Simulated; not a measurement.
SrMn2P2: band structure with BLYP

**The experiment to reproduce.**

“First-order transitions at the Neel temperatures of trigonal SrMn2P2 and CaMn2P2 single crystals containing corrugated-honeycomb Mn sublattices”, 2021, arxiv:2105.02394 reports, for a bulk crystal of SrMn2P2: band gap 0.124 ± 0.003 eV (from transport).

SrMn2P2:

```
Sr Mn P
1.0
     3.85173    0.00000    0.00000
    -1.92586    3.33569    0.00000
     0.00000    0.00000    7.12575
Sr Mn P
1 2 2
Cartesian
  0.0000 0.0000 0.0000
  0.0000 2.2238 4.3626
  1.9259 1.1119 2.7632
  0.0000 2.2238 2.0954
  1.9259 1.1119 5.0304
```

The cell is a database's computed one.

| Item | Value |
| --- | --- |
| Program | unnamed code |
| Task | band structure |
| Functional | BLYP |
| Potentials or basis | built-in PAW |
| Cutoff | 420 eV (not typed: the program's choice for these potentials) |
| k mesh | 8 × 8 × 4 |
| Occupations | fermi-dirac, width 0.05 eV |
| Spin | collinear spin, ferromagnetic start |
| Starting moments | [0.0, 4.0, 4.0, 0.0, 0.0] μB |
| Path | [["G", "M", "K", "G", "A", "L", "H", "A"], ["L", "M"], ["K", "H"]] |
| Points for each segment of the path | 14 |

```
Pressure               : 4.1 GPa
Largest force          : 0.192 eV/Å
Band gap on the k mesh : none (metal or under the smearing width)
Net moment             : 4.07 μB per cell
Absolute moment        : 4.58 μB per cell
Site moments           : Sr +0.01; Mn +1.94; P -0.08 μB
```

Forces in eV/Å, atoms in the order of the input:
```
Sr   0.000  0.000  0.000
Mn   0.000  0.000  0.036
Mn   0.000  0.000 -0.036
P    0.000  0.000 -0.192
P    0.000  0.000  0.192
```

Stress tensor (GPa, compression positive):
```
4.22 0.00 0.00
0.00 4.22 0.00
0.00 0.00 3.98
```

Levels at the corners of the path, in eV from the Fermi level:
Spin up:
```tsv
point	band 24	band 25	band 26	band 27	band 28	band 29	band 30	band 31	band 32	band 33
Γ	-0.77	-0.77	1.37	1.37	1.50	2.24	2.59	2.59	3.75	4.07
M	-1.32	-0.93	-0.79	-0.72	-0.66	0.06	1.44	3.00	4.84	4.88
K	-1.45	-1.40	-0.87	-0.87	-0.09	-0.09	1.39	4.29	4.29	4.89
Γ	-0.77	-0.77	1.37	1.37	1.50	2.24	2.59	2.59	3.75	4.07
A	-0.84	-0.84	0.27	1.57	1.57	1.95	1.95	3.60	4.07	4.07
L	-1.56	-0.90	-0.89	-0.86	-0.48	0.89	1.87	2.03	4.35	4.60
H	-1.52	-1.47	-0.88	-0.88	0.15	0.15	1.08	3.40	3.40	5.53
A	-0.84	-0.84	0.27	1.57	1.57	1.95	1.95	3.60	4.07	4.07
L	-1.56	-0.90	-0.89	-0.86	-0.48	0.89	1.87	2.03	4.35	4.60
M	-1.32	-0.93	-0.79	-0.72	-0.66	0.06	1.44	3.00	4.84	4.88
K	-1.45	-1.40	-0.87	-0.87	-0.09	-0.09	1.39	4.29	4.29	4.89
H	-1.52	-1.47	-0.88	-0.88	0.15	0.15	1.08	3.40	3.40	5.53
```
Spin down:
| point | band 19 | band 20 | band 21 | band 22 | band 23 | band 24 | band 25 | band 26 | band 27 | band 28 |
| --- | --- | --- | --- | --- | --- | --- | --- | --- | --- | --- |
| Γ | -2.87 | -2.87 | -0.61 | -0.61 | 0.51 | 0.84 | 0.84 | 1.74 | 2.48 | 2.48 |
| M | -2.63 | -2.35 | -1.04 | -0.82 | -0.30 | 0.30 | 0.36 | 0.74 | 0.96 | 0.97 |
| K | -2.64 | -2.64 | -1.24 | -0.72 | -0.08 | -0.08 | 0.48 | 0.77 | 0.77 | 1.34 |
| Γ | -2.87 | -2.87 | -0.61 | -0.61 | 0.51 | 0.84 | 0.84 | 1.74 | 2.48 | 2.48 |
| A | -2.75 | -2.75 | -0.48 | -0.48 | 0.69 | 0.69 | 0.69 | 0.96 | 2.18 | 2.18 |
| L | -2.61 | -2.56 | -0.91 | -0.64 | -0.38 | -0.11 | 0.63 | 0.75 | 0.99 | 1.07 |
| H | -2.83 | -2.83 | -1.13 | -0.70 | -0.23 | -0.23 | 0.36 | 0.91 | 0.91 | 1.60 |
| A | -2.75 | -2.75 | -0.48 | -0.48 | 0.69 | 0.69 | 0.69 | 0.96 | 2.18 | 2.18 |
| L | -2.61 | -2.56 | -0.91 | -0.64 | -0.38 | -0.11 | 0.63 | 0.75 | 0.99 | 1.07 |
| M | -2.63 | -2.35 | -1.04 | -0.82 | -0.30 | 0.30 | 0.36 | 0.74 | 0.96 | 0.97 |
| K | -2.64 | -2.64 | -1.24 | -0.72 | -0.08 | -0.08 | 0.48 | 0.77 | 0.77 | 1.34 |
| H | -2.83 | -2.83 | -1.13 | -0.70 | -0.23 | -0.23 | 0.36 | 0.91 | 0.91 | 1.60 |

Wall time 25 s on 2 threads of Intel(R) Xeon(R) Platinum 8175M CPU @ 2.50GHz (Skylake/Cascade Lake), with other jobs on the host, peak memory 0.65 GiB.

A measured gap of SrMn2P2 is 0.124 eV (from transport; “First-order transitions at the Neel temperatures of trigonal SrMn2P2 and CaMn2P2 single crystals containing corrugated-honeycomb Mn sublattices”, 2021, arxiv:2105.02394); the calculated 0.00 eV misses it by -0.12 eV. Spin-orbit coupling on Sr is left out. The value is that of BLYP on a finite k mesh, which can miss the band edges, without temperature or zero-point motion. Semilocal functionals fall short of measured gaps as a rule. The run's magnetic order (collinear spin, ferromagnetic start) needn't be the measured crystal's. The cell is a database's relaxed one, not the measured one, which moves gaps too.

Caveat: only a ferromagnetic start was run, and an antiferromagnetic order may lie lower in energy; the PAW data sets come from PBE, with cores solved anew for the run's functional, which leaves a small shift of forces and pressure.
